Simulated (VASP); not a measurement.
Wanted: the native input for a VASP 6.6.1 run.

```
Task                   : single point
Functional             : r2SCAN
Potentials or basis    : VASP PAW PBE potentials, release 64 (H, Br)
Cutoff                 : 520 eV
k mesh                 : 6 × 6 × 4
Occupations            : gaussian, width 0.02 eV
Spin                   : no spin polarisation
Dipole correction      : no
Further INCAR settings : ALGO = Normal; EDIFF = 1e-06; NBANDS = 16
```

Crystal: HBr.

```
H Br
1.0
     3.09816   -2.75392    0.00000
     3.09816    2.75392    0.00000
     0.00000    0.00000    5.68401
H Br
2 2
Direct
  0.92500 0.07500 0.82100
  0.07500 0.92500 0.32100
  0.75000 0.25000 0.00000
  0.25000 0.75000 0.50000
```

The cell isn't the ideal one: functional r2SCAN, strained and moved within the space group.

The input as run:

POSCAR

```
HBr
1.0
    3.0981582000     -2.7539184000      0.0000000000
    3.0981582000      2.7539184000      0.0000000000
    0.0000000000      0.0000000000      5.6840065800
H Br
2 2
Direct
    0.9250000000      0.0750000000      0.8210000000
    0.0750000000      0.9250000000      0.3210000000
    0.7500000000      0.2500000000      0.0000000000
    0.2500000000      0.7500000000      0.5000000000
```

INCAR.step1

```
SYSTEM = HBr
  PREC = Accurate
  ENCUT = 520
  ISMEAR = 0
  SIGMA = 0.02
  LREAL = .FALSE.
  LASPH = .TRUE.
  NELM = 100
  NBANDS = 16
  GGA = PE
  ALGO = Normal
  EDIFF = 1E-4
  LWAVE = .TRUE.
  LCHARG = .FALSE.
```

INCAR.step2

```
SYSTEM = HBr
  PREC = Accurate
  ENCUT = 520
  EDIFF = 1E-6
  ISMEAR = 0
  SIGMA = 0.02
  LREAL = .FALSE.
  LASPH = .TRUE.
  NELM = 100
  ALGO = Normal
  ISIF = 2
  LWAVE = .FALSE.
  LCHARG = .FALSE.
  METAGGA = R2SCAN
  LMIXTAU = .TRUE.
  NBANDS = 16
  ISTART = 1
```

KPOINTS

```
regular mesh
0
G
  6 6 4
  0 0 0
```

Potentials or basis: VASP PAW PBE potentials, release 64 (H, Br).

Run with:

```bash
$ cat potpaw_PBE.64/H/POTCAR potpaw_PBE.64/Br/POTCAR > POTCAR
$ cp INCAR.step1 INCAR
$ mpirun -np 1 vasp_std > vasp.out
$ cp INCAR.step2 INCAR
$ mpirun -np 1 vasp_std > vasp.out
```

It gave:

```
Pressure               : 1.4 GPa
Largest force          : 0.926 eV/Å
Band gap on the k mesh : 5.32 eV, direct
```

Caveat: the PAW data sets were made with another functional, which shifts forces and pressure a little.

Wall time 66 s on 1 thread of Intel(R) Xeon(R) 6975P-C (Granite Rapids), with other jobs on the host, peak memory 0.23 GiB.
